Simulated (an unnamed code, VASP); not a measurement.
**Two plane-wave programs on HCl**

Contents of INCAR:

```
SYSTEM = HCl
PREC = Accurate ; ENCUT = 600
EDIFF = 1E-6 ; ISMEAR = 0
SIGMA = 0.01 ; LREAL = .FALSE.
LASPH = .TRUE. ; NELM = 100
ALGO = Normal ; ISIF = 3
LWAVE = .FALSE. ; LCHARG = .FALSE.
GGA = PS ; IBRION = 2
NSW = 80 ; EDIFFG = -0.001
```

Contents of KPOINTS:

```
regular mesh
0
G
  8 8 8
  0 0 0
```

The input POSCAR:

```
HCl
1.0
   -1.9644076215      1.9706175725      2.6281560962
    1.9644076215     -1.9706175725      2.6281560962
    1.9644076215      1.9706175725     -2.6281560962
H Cl
1 1
Direct
    0.7104031446      0.7104031446      0.0000000000
    0.9575968554      0.9575968554      0.0000000000
```

Input for the unnamed code:

```yaml
crystal:
  lattice:
    - [-1.9644076215, 1.9706175725, 2.6281560962]
    - [1.9644076215, -1.9706175725, 2.6281560962]
    - [1.9644076215, 1.9706175725, -2.6281560962]
  atoms:
    - { symbol: H, position: [0.7104031446, 0.7104031446, 0.0] }
    - { symbol: Cl, position: [0.9575968554, 0.9575968554, 0.0] }
basis:
  ecutwfc: 420
kpoints:
  mp_grid: { grid: [8, 8, 8] }
hamiltonian:
  xc: pbesol
scf:
  occupations: { method: fixed }
output:
  forces: true
  stress: true
  eigenvalues: true
relax:
  adjacent_minimum: "off"
  f_tol: 0.001
  max_steps: 60
  cell: { stress_tol: 0.01 }
```

Alike in both runs: task relaxation of cell and atoms; functional PBEsol; k mesh 8 × 8 × 8; no spin polarisation.

|  | VASP | unnamed code |
| --- | --- | --- |
| version | VASP 6.6.1 | unnamed code |
| potentials or method | VASP PAW PBE potentials, release 64 (H, Cl) | scalar-relativistic, plane waves, PAW |
| plane-wave cutoff (eV) | 600 | 420 |
| occupations | gaussian, width 0.01 eV | fixed |
| valence electrons in the cell | 8 | 8 |

```tsv
	VASP	unnamed code	unnamed code less VASP
gap on the k mesh at the Fermi level, each at its own relaxed structure (eV)	5.11	5.06	-0.047
relaxed volume (Å³/atom)	20.27	20.31	+0.038
relaxed cell length with the largest relative difference (Å)	3.829	3.832	+0.0029
```

Caveats: the PAW data sets were made with another functional, which shifts forces and pressure a little (VASP). A k mesh can miss the band edges.
